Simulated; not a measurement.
# NaCaVO4: ¹⁷O NMR of the central transition

Cell: a computed structure from the Materials Project (it need not be an observed phase), atoms as given.

Space group Cmcm (No. 63); a = 6.1130, b = 9.4997, c = 7.1110 Å.

```
site  Wyckoff  site symmetry       x       y       z
  Na       4b          2/m..  0.5000  0.0000  0.5000
  Ca       4c            m2m  0.5000  0.6728  0.7500
   V       4c            m2m  0.5000  0.3525  0.7500
  O7       8g            ..m  0.2232  0.9678  0.7500
  O8       8f            m..  0.5000  0.2468  0.5509
```

One atom of each set is listed; the run and its k-mesh use a cell of 14 atoms with edges of 5.65, 5.65, 7.11 Å.

Method: Kohn–Sham DFT, r2SCAN, plane waves and PAW, scalar-relativistic, 500 eV cutoff, Γ-centred 5×5×3 k-points, Fermi–Dirac smearing 0.02 eV.

¹⁷O has I = 5/2 and Q = -25.58 mb (Pyykkö 2018); at 21.1 T its Larmor frequency is ν₀ = 121.8 MHz. Only the quadrupole interaction is simulated: positions count from each site's isotropic chemical shift, and J coupling is left out, as are shift anisotropy and dipolar coupling, which fast spinning averages.

(1) Give C_Q, η, the quadrupolar product P_Q = |C_Q|(1 + η²/3)^½, the second-order isotropic shift and the breadth of the pattern (fast magic-angle spinning) for each O site.

Results:

(1) 

```csv
site,first shell,C_Q (MHz),η,P_Q (MHz),δ_QIS (ppm),breadth (kHz)
O7,"1 V at 1.75 Å; also 1 Ca at 2.38 Å, 2 Na at 2.47 Å",1.11,0.84,1.24,-0.620,0.170
O8,"1 V at 1.74 Å; also 1 Ca at 2.27 Å, 1 Na at 2.37 Å",-1.06,0.67,1.13,-0.520,0.146
```

δ_QIS = −(ν_Q²/30ν₀²)[I(I+1) − 3/4](1 + η²/3) × 10⁶ ppm with ν_Q = 3|C_Q|/[2I(2I−1)]; it falls as 1/B₀² in ppm, and the breadth as 1/B₀ in kHz.

At O8 V_zz points along its bond to V (within 2°).

At this cell the r2SCAN pressure is -6 GPa, so with r2SCAN the cell would shrink if it were relaxed. The entry's cell may itself be off. The largest force is 1.1 eV/Å, so the atoms aren't at the calculated equilibrium and relaxing them would move these values.

Time and hardware: the run behind this (14 atoms in its input) took 21 s of wall time on one thread of AMD EPYC 9R45 (Zen 5). Launch command: `dft run input.yaml --threads 1 --pin off --max-ram 2560MiB --backend cpu --events-out ev --progress --plain --runs-dir out`. The host was shared with other jobs. The program was a development build.
